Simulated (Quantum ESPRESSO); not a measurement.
## ZrO2 under changes of volume

One of the cells (11.730 Å³/atom); the others are scaled copies at fixed shape and fractional positions:

```
Zr O
1.0
     5.14870    0.00000    0.00000
     0.00000    5.20230    0.00000
    -0.84776    0.00000    5.25516
Zr O
4 8
Direct
  0.27620 0.46030 0.70900
  0.72380 0.96030 0.79100
  0.72380 0.53970 0.29100
  0.27620 0.03970 0.20900
  0.06940 0.16850 0.84630
  0.93060 0.66850 0.65370
  0.93060 0.83150 0.15370
  0.06940 0.33150 0.34630
  0.44900 0.74410 0.97920
  0.55100 0.24410 0.52080
  0.55100 0.25590 0.02080
  0.44900 0.75590 0.47920
```

* Program: Quantum ESPRESSO 7.5
* Functional: PBE
* Potentials or basis: GBRV 1.5 PBE
* Cutoff: 612 eV
* Density cutoff: 4898 eV
* k mesh: 4 × 4 × 4
* Occupations: fermi-dirac, width 0.05 eV
* Spin: no spin polarisation

| volume (Å³/atom) | energy over the lowest point (meV/atom) | pressure (GPa) | gap on the mesh (eV) | largest force (eV/Å) |
| --- | --- | --- | --- | --- |
| 11.026 | ? | ? | ? | ? |
| 11.261 | 34.15 | 15.8 | 3.83 | 0.321 |
| 11.495 | 15.10 | 10.1 | 3.75 | 0.204 |
| 11.730 | 3.98 | 5.0 | 3.68 | 0.140 |
| 11.965 | 0.00 | 0.3 | 3.61 | 0.171 |
| 12.199 | 2.48 | -3.9 | 3.53 | 0.255 |
| 12.434 | 10.78 | -7.6 | 3.46 | 0.347 |

Q: What does the run at 11.026 Å³/atom give?

A: Energy over the lowest point 61.99 meV/atom; pressure 22.1 GPa; gap on the mesh 3.91 eV; largest force 0.462 eV/Å.

Worked out: A Birch-Murnaghan fit of order 3 (a polynomial in V^(-2/3)) to the other rows has its minimum at 11.99 Å³/atom with B0 = V·E''(V) = 222 GPa and B' = 4.4 at fixed shape and positions, which overstates the stiffness. It gives 62.13 meV/atom at 11.026 Å³/atom, against the run's 61.99, and -dE/dV = 22.3 GPa, against 22.1. A straight line through the other rows of the gap, of slope -3.72 eV per unit of ln V, extrapolates to 3.91 eV, against the run's 3.91.

Energies are extrapolated to zero smearing.

A mesh can miss the band edges. Spin-orbit coupling on Zr is left out.

Time and hardware: 7 timed runs behind this (PBE single point; inputs of 12 atoms) took 63 to 79 s of wall time each (median 77 s), on 2 MPI ranks of Intel Xeon 6975P-C (Granite Rapids). Launch command: `OMP_NUM_THREADS=1 mpirun -n 2 pw.x -nk 2 -in pw.in > pw.out`. The hosts were shared, so the times are rough.
